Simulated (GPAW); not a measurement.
Crystal: PbO (Litharge).

```xyz
4
Lattice="3.9900 0.0000 0.0000 0.0000 3.9900 0.0000 0.0000 0.0000 5.0100" Properties=species:S:1:pos:R:3 pbc="T T T"
Pb    1.9950    0.0000    3.8076
Pb    0.0000    1.9950    1.2024
O     1.9950    1.9950    0.0000
O     0.0000    0.0000    0.0000
```

Base run:

* Program: GPAW 26.7.0
* Functional: PBE
* Potentials or basis: GPAW PAW data sets (gpaw-data 1.2.1)
* Cutoff: 650 eV
* Basis: pw
* k mesh: 5 × 5 × 4
* Occupations: fermi-dirac, width 0.05 eV
* Spin: no spin polarisation

Its results: band gap on the k mesh 1.59 eV, indirect (least direct gap 2.39 eV); pressure 1.2 GPa; largest force 0.079 eV/Å.

Task: The run is repeated on the same cell with these changes: cutoff from 650 eV to 600 eV; k mesh from 5 × 5 × 4 to 6 × 6 × 5. What comes out?

Result: Band gap on the k mesh 1.13 eV, indirect (least direct gap 2.14 eV); pressure 0.0 GPa; largest force 0.081 eV/Å.

Caveats: the cutoff is short for stress and forces, so pressures can be off by a GPa or more; spin-orbit coupling is left out, which as a rule narrows the gap of such compounds by several tenths of an eV; an odd mesh through Γ misses points on the zone boundary, where band edges often lie.

Timing: of two timed runs behind this (PBE single point; inputs of 4 atoms), the shorter took 59 s of wall time and the longer 85 s, on one thread of Arm Neoverse V1 or Intel Xeon at 2.5 GHz (Skylake/Cascade Lake). The hosts were shared with other jobs.
